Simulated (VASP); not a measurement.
The system is TiPd.

```xyz
2
Lattice="2.8147 0.0000 0.0000 0.0000 2.8147 0.0000 0.0000 0.0000 3.8658" Properties=species:S:1:pos:R:3 pbc="T T T"
Pd    1.4074    1.4074    1.9329
Ti    0.0000    0.0000    0.0000
```

The cell comes from a database or a generator and needn't be the stable form of this composition.

```yaml
Program: VASP 6.6.1
Task: relaxation of cell and atoms
Functional: PBE
Potentials_or_basis: VASP PAW PBE potentials, release 64 (Pd, Ti_sv)
Cutoff: 600 eV
k_mesh: 7 × 7 × 5
Occupations: fermi-dirac, width 0.05 eV
Spin: no spin polarisation
```

At the start: pressure 3.3 GPa; volume 15.31 Å³/atom.

Question: Where does the relaxation end?

Answer: Over 9 steps the energy falls by 3.2 meV/atom and the volume is 15.63 Å³/atom (+2.1 %); space group P4/mmm (No. 123, to 0.05 Å).

The path:
```
step  energy change (eV)  largest force (eV/Å)  pressure (GPa)  volume (Å³)
   1              0.0000                0.0000            3.26        30.63
   2              0.0028                0.0000           -3.63        32.03
   3             -0.0063                0.0000            0.00        31.25
   4             -0.0063                0.0000           -0.04        31.27
   5             -0.0064                0.0000           -0.07        31.27
   6             -0.0064                0.0000           -0.08        31.27
   7             -0.0064                0.0000           -0.09        31.27
   8             -0.0064                0.0000           -0.08        31.27
   9             -0.0064                0.0000           -0.07        31.27
```

Final structure:
```xyz
2
Lattice="2.8367 0.0000 0.0000 0.0000 2.8367 0.0000 0.0000 0.0000 3.8856" Properties=species:S:1:pos:R:3 pbc="T T T"
Pd    1.4184    1.4184    1.9428
Ti    2.8367    0.0000    0.0000
```

Time and hardware: the PBE cell relaxation behind this (2 atoms in its input) took 96 s (wall time) on one MPI rank of AMD EPYC 7R43 (Zen 3). Command: `mpirun -np 1 vasp_std > vasp.out`. The host was shared with other jobs, which can slow a run.
